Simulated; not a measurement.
**Li interstitial in LuTiGe, calculated**

Level of theory: PBE, no spin polarisation, scalar-relativistic; plane waves to 420 eV (PAW set soft_2), k-mesh 3×3×3.

The relaxed host crystal (no gap at this level of theory):

```xyz
6
Lattice="4.0120 0.0000 0.0000 0.0000 4.0120 0.0000 0.0000 0.0000 7.4928" Properties=species:S:1:pos:R:3 pbc="T T T"
Ge    2.0060    0.0000    1.8874
Ge    0.0000    2.0060    5.6054
Lu    0.0000    2.0060    2.5674
Lu    2.0060    0.0000    4.9254
Ti    2.0060    2.0060    0.0000
Ti    0.0000    0.0000    0.0000
```

Supercell of 24 atoms, rows of the matrix [[-2,0,0],[0,2,0],[1,-1,-1]] times the cell vectors; Li interstitial at (0.000, 0.000, 0.500) in fractions of the cell above. Atoms are relaxed at the host's cell, from a start shaken by 0.05 Å near the defect.

**Question.** How does the lattice relax around the defect?

**Answer.** Distances from the added Li (Å), by shell of the perfect crystal:

```csv
shell,perfect crystal,"relaxed, charge 0"
4 Lu,2.33,2.56
4 Ge,2.73,2.65
```

```tsv
charge	gap of the cell on the mesh (eV)
0	0.00
```

Formation energy of the neutral defect: 1.42 eV, taking atoms from and to the elements' standard states (no corrections for gases), so it belongs to those chemical potentials alone.

Relaxed cell at charge 0:

```
LuTiGe Li_i charge 0
1.0
    -8.0239    0.0000    0.0000
     0.0000    8.0239    0.0000
     4.0120   -4.0120   -7.4928
Ge Lu Ti Li
8 8 8 1
Direct
  0.1386 0.3779 0.7567
  0.1135 0.8685 0.7379
  0.6180 0.3779 0.7567
  0.6242 0.8685 0.7379
  0.1223 0.8822 0.2447
  0.1223 0.3615 0.2447
  0.6317 0.8759 0.2635
  0.6317 0.3866 0.2635
  0.8355 0.1113 0.6712
  0.8356 0.5590 0.6713
  0.3282 0.0752 0.6566
  0.3282 0.5804 0.6566
  0.9412 0.6646 0.3302
  0.9198 0.1719 0.3448
  0.3889 0.6646 0.3301
  0.4249 0.1719 0.3448
  0.7454 0.7548 0.0007
  0.7454 0.2450 0.0007
  0.2552 0.7548 0.0007
  0.2552 0.2450 0.0007
  0.5059 0.5055 0.0120
  0.5003 0.9999 0.0007
  0.0003 0.4999 0.0007
  0.9946 0.9942 0.9894
  0.7503 0.7499 0.5008
```

Caveats: small supercell, so energies and levels can be off by tenths of an eV; one random start near the defect, so other minima are possible.

Wall-clock times, where recorded: PBE single point (24 atoms), 8.5 s; PBE cell relaxation (6 atoms), 18 s; PBE relaxation (25 atoms), 5 min. They ran on 8 threads of AMD EPYC 7R13 (Zen 3). Launch command: `dft run input.yaml --threads 8 --pin off --max-ram 14336MiB --backend cpu --events-out ev --progress --plain --runs-dir out`. This isn't a like-for-like benchmark. The machines were shared, so the times are rough. The program was a development build.
